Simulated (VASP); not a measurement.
# Cutoff ENCUT (eV) for one kind of calculation, how far the need varies

VASP 6.6.1, relaxation with set parts of the cell free. Wanted: in-plane lengths a, b within 0.2 %.

How a row was found: one setting at a time is tightened, the rest of the input stays as it is, and the loosest value from which all tighter runs agree with the tightest within half of the tolerance is taken.

| Material | Functional | Cutoff ENCUT (eV) |
|---|---|---|
| MgI₂ (sheet) | LDA | 250 |
| WSe₂ (sheet) | PBE | 300 |
| P (sheet) | PBE | 350 |
| HfS₂ (sheet) | PBE | 350 |
| MoS₂ (sheet) | PBE | 400 |
| Bi₂Te₃ (sheet) | PBE | 400 |
| SnO₂ (sheet) | PBEsol | 500 |
| Ge (sheet) | PBE | 500 |

## The tuned input of one series: WSe₂ (sheet), relaxation with set parts of the cell free

PBE, constrained relaxation; PAW potentials Se, W_sv (PBE set).

INCAR.step1:
```
SYSTEM = WSe2
PREC = Accurate ; ENCUT = 300
EDIFF = 1E-7 ; ISMEAR = 1
SIGMA = 0.1 ; LREAL = .False.
LASPH = .True. ; NELM = 100
ALGO = Normal ; LWAVE = .False.
LCHARG = .False. ; IBRION = 2
NSW = 50 ; ISIF = 3
EDIFFG = -0.05 ; POTIM = 0.5
LATTICE_CONSTRAINTS = .TRUE. .TRUE. .FALSE. ; ISYM = 0
KPAR = 2
```

INCAR.step3:
```
SYSTEM = WSe2
PREC = Accurate ; ENCUT = 300
EDIFF = 1E-7 ; ISMEAR = 1
SIGMA = 0.1 ; LREAL = .False.
LASPH = .True. ; NELM = 100
ALGO = Normal ; LWAVE = .False.
LCHARG = .False. ; NSW = 0
ISIF = 2 ; ISYM = 0
KPAR = 2
```

KPOINTS:
```
Automatic mesh
0
Gamma
  4 4 1
  0 0 0
```

POSCAR.step1:
```
WSe2
1.0
   -1.6970900000     -2.9394460000      0.0000000000
    3.3941810000      0.0000000000      0.0000000000
    0.0000000000      0.0000000000     11.3613400000
Se W
2 1
Direct
   -0.0004190000      0.0056460000      0.6479450400
   -0.0010900000     -0.0061320000      0.3520873500
    0.3348420000      0.6671520000      0.4999676200
```

POSCAR.step3:
```
WSe2
1.0
   -1.6606730014     -2.8733215754      0.0000000000
    3.3207345249      0.0003535650      0.0000000000
    0.0000000000      0.0000000000     11.3613400000
Se W
2 1
Direct
    0.9998708741      0.0003278089      0.6478901418
    0.9998340038      0.9995822343      0.3521209631
    0.3336281221      0.6667559568      0.4999889051
```

Commands (each step's output is kept before the next begins):
```
cat potpaw_PBE.64/Se/POTCAR potpaw_PBE.64/W_sv/POTCAR > POTCAR
cp INCAR.step1 INCAR
cp POSCAR.step1 POSCAR
mpirun -np 4 vasp_std > vasp.out
cp CONTCAR POSCAR
mpirun -np 4 vasp_std > vasp.out
# POSCAR: the CONTCAR of the step before
cp INCAR.step3 INCAR
cp POSCAR.step3 POSCAR
mpirun -np 4 vasp_std > vasp.out
```

Wall times: PBE relaxation (6 runs, 2 to 5 atoms), 19 min to 2.3 h each; LDA relaxation (3 atoms), 35 min; PBEsol relaxation (3 atoms), 90 min. They ran on 4 MPI ranks of various Intel Xeon processors. This isn't a like-for-like benchmark. The hosts were shared, so the times are rough.
